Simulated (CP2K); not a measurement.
Crystal: TiSe2.

```
Se Ti
1.0
     3.53600    0.00000    0.00000
    -1.76800    3.06227    0.00000
     0.00000    0.00000    6.00400
Se Ti
2 1
Direct
  0.66667 0.33333 0.74480
  0.33333 0.66667 0.25520
  0.00000 0.00000 0.00000
```

Base run:

- Program: CP2K 2026.2
- Functional: r2SCAN
- Potentials or basis: POTENTIAL_UZH Se GTH-SCAN-q6, Ti GTH-SCAN-q12; TZVP-MOLOPT-SCAN-GTH basis
- Density cutoff: 9184 eV
- k mesh: 9 × 9 × 5
- Occupations: fermi-dirac, width 0.05 eV
- Spin: no spin polarisation

Its results: band gap on the k mesh none (metal or under the smearing width); pressure 0.9 GPa; largest force 0.150 eV/Å.

Problem. The run is repeated on the same cell with these changes: dispersion from none to D3(BJ)+ATM. What comes out?

Solution. Band gap on the k mesh none (metal or under the smearing width); pressure -0.4 GPa; largest force 0.143 eV/Å.

Dispersion adds attraction, which lowers the pressure at fixed volume and, as a term added to the energy, leaves the levels alone.

Caveats: the basis of atomic orbitals isn't converged, which shifts pressures, moduli and gaps.

Of two timed runs behind this (inputs of 3 atoms), the shorter took 1.9 min of wall time and the longer 2 min, on one thread of Arm Neoverse V1. Among them: r2SCAN single point, 1.9 min. Launch command: `OMP_NUM_THREADS=1 cp2k.psmp -i tise2_scf.inp -o tise2_scf.out`. The hosts were shared, so the times are rough.
